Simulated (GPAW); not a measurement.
The system is MgB2.

```
CELL_PARAMETERS angstrom
3.08500 0.00000 0.00000
-1.54250 2.67169 0.00000
0.00000 0.00000 3.52300
ATOMIC_POSITIONS crystal
Mg 0.00000 0.00000 0.00000
B 0.66667 0.33333 0.50000
B 0.33333 0.66667 0.50000
```

- Program: GPAW 26.7.0
- Task: relaxation of cell and atoms
- Functional: PBEsol
- Potentials or basis: PAW data sets generated in the run's folder for this functional
- Cutoff: 800 eV
- Basis: pw
- k mesh: 7 × 7 × 6
- Occupations: fermi-dirac, width 0.05 eV
- Spin: no spin polarisation

At the start: pressure -3.3 GPa; volume 9.68 Å³/atom.

Task: How do energy, volume and symmetry change on relaxing?

Result: Over 3 steps the energy falls by 2.1 meV/atom and the volume is 9.48 Å³/atom (-2.0 %); space group P6/mmm (No. 191, to 0.05 Å).

The path:
```csv
step,energy change (eV),largest force (eV/Å),pressure (GPa),volume (Å³)
1,0.0000,0.0000,-3.27,29.04
2,-0.0016,0.0000,-2.83,28.96
3,-0.0062,0.0000,0.04,28.44
```

Final structure:
```
CELL_PARAMETERS angstrom
3.05892 0.00000 0.00000
-1.52946 2.64910 0.00000
0.00000 0.00000 3.51015
ATOMIC_POSITIONS crystal
Mg 0.00000 0.00000 0.00000
B 0.66667 0.33333 0.50000
B 0.33333 0.66667 0.50000
```

Caveat: the real-space grid changes only in steps as the cell moves.

Cost: the PBEsol cell relaxation behind this (3 atoms in its input) needed 21 s of wall time on one thread of Intel Xeon 6975P-C (Granite Rapids). The host was shared, so the time is rough.
